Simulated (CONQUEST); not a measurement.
# MgGeP2 under changes of volume

One of the cells (22.025 Å³/atom); the others are scaled copies at fixed shape and fractional positions:

```
Ge P Mg
1.0
     5.75928    0.00000    0.00000
     0.00000    5.75928    0.00000
     0.00000    0.00000   10.62407
Ge P Mg
4 8 4
Cartesian
  0.0000 2.8796 2.6560
  2.8796 0.0000 7.9680
  0.0000 0.0000 0.0000
  2.8796 2.8796 5.3120
  1.4398 4.4948 9.2961
  4.3195 1.6151 3.9840
  1.4398 4.1442 3.9840
  4.3195 1.2645 9.2961
  1.2645 1.4398 1.3280
  4.1442 4.3195 6.6400
  1.6151 1.4398 6.6400
  4.4948 4.3195 1.3280
  0.0000 2.8796 7.9680
  2.8796 0.0000 2.6560
  0.0000 0.0000 5.3120
  2.8796 2.8796 0.0000
```

The cell comes from a database or a generator and needn't be the stable form of this composition.

| Property | Result |
| --- | --- |
| Program | CONQUEST 1.3 |
| Functional | PBE |
| Potentials or basis | PseudoDojo NC PBE, DZP, grid of 60 × 60 × 100 points |
| k mesh | 5 × 5 × 3 |
| Occupations | fermi-dirac, width 0.05 eV |
| Spin | no spin polarisation |

```tsv
volume (Å³/atom)	energy over the lowest point (meV/atom)	pressure (GPa)	gap on the mesh (eV)	largest force (eV/Å)
20.703	54.68	8.5	1.29	0.307
21.144	34.18	6.4	1.34	0.227
21.584	19.01	4.6	1.38	0.174
22.025	8.55	3.0	1.42	0.110
22.465	?	?	?	?
22.906	0.00	0.2	1.46	0.019
23.346	1.14	-1.0	1.33	0.028
```

Problem. What does the run at 22.465 Å³/atom give?

Solution. Energy over the lowest point 2.30 meV/atom; pressure 1.5 GPa; gap on the mesh 1.46 eV; largest force 0.050 eV/Å.

Worked out: A Birch-Murnaghan fit of order 3 (a polynomial in V^(-2/3)) to the other rows has its minimum at 22.98 Å³/atom with B0 = V·E''(V) = 65 GPa and B' = 4.4 at fixed shape and positions, which overstates the stiffness. It gives 2.36 meV/atom at 22.465 Å³/atom, against the run's 2.30, and -dE/dV = 1.5 GPa, against 1.5. The gap follows no smooth curve through the other rows.

Energies are extrapolated to zero smearing.

Caveats: an odd mesh through Γ misses points on the zone boundary, where band edges often lie; the basis of atomic orbitals isn't converged, which shifts pressures, moduli and gaps. Spin-orbit coupling on Ge is left out.

Cost: 7 timed runs behind this (PBE equation of state) took 80 to 89 s of wall time each (median 83 s), on one thread of AMD EPYC 9B45 (Zen 5). Launch command: `OMP_NUM_THREADS=1 Conquest`. The hosts were shared with other jobs.
